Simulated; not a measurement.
## LaNiO3

**The experiment.** The Crystallography Open Database holds a cell as deposited of trigonal LaNiO3 (space group R-3c), temperature not stated (1992, doi:10.1103/PhysRevB.46.4414): a, c = 5.454, 13.106 Å, 11.25 Å³/atom.

Computed with an electronic-structure code (plane waves, PAW, 420 eV cutoff): PBE, scalar-relativistic, collinear spin, Γ-centred 6×6×6 mesh, 0.05 eV Gaussian smearing. The datasets are the program's generated set soft_2.

```
CELL_PARAMETERS angstrom
2.75203 1.58888 4.36956
-2.75203 1.58888 4.36956
0.00000 -3.17777 4.36956
ATOMIC_POSITIONS crystal
La 0.25000 0.25000 0.25000
La 0.75000 0.75000 0.75000
Ni 0.00000 0.00000 0.00000
Ni 0.50000 0.50000 0.50000
O 0.80709 0.69291 0.25000
O 0.25000 0.80709 0.69291
O 0.69291 0.25000 0.80709
O 0.19291 0.30709 0.75000
O 0.75000 0.19291 0.30709
O 0.30709 0.75000 0.19291
```

The chain of runs began from a cell as deposited in COD, expanded in volume.

Magnetic state: ferromagnetic, site spin moments Ni 0.36 μB.

The cell above was scaled in volume, and shape and atoms were relaxed at each volume within its symmetry. Energies are counted from the cell above.

```csv
V (Å³/atom),ΔE (meV/atom),P (GPa),largest moment (μB)
10.83,20.2,10.8,0.33
11.01,10.4,7.5,0.34
11.23,2.5,3.6,0.35
11.46,0.0,0.0,0.36
11.69,2.3,-3.2,0.38
11.92,9.0,-6.0,0.40
12.27,24.3,-9.0,0.72
12.61,47.1,-12.2,0.73
```

Task: Can a bulk modulus be trusted from these points?

Result: No. The site moments jump between neighbouring points, so the points belong to different magnetic states and not to one curve.

The moment grows with the volume: wider spacing narrows the bands, and exchange then polarises them more fully.

**Comparison.** The computed cell (5.504, 13.109 Å, 11.46 Å³/atom) differs from the database's by +1.9 % in volume, about +0.6 % in length. The axes miss by +0.9 %, +0.0 %. PBE usually overestimates volumes by a few per cent.

Spin–orbit coupling, which matters for such heavy elements, is left out. The run wasn't fully tested for a lower electronic state. Site moments are of spin, integrated over atomic spheres. The run is a metal.

Cost: 8 of the runs behind this (inputs of 10 atoms) needed 36 to 86 s of wall time each (median 41 s), on 4 threads of Arm Neoverse V2. Launch command: `dft run input.yaml --threads 4 --pin off --max-ram 8192MiB --backend cpu --events-out ev --progress --plain --runs-dir out`. The hosts were shared, and the program was a development build.
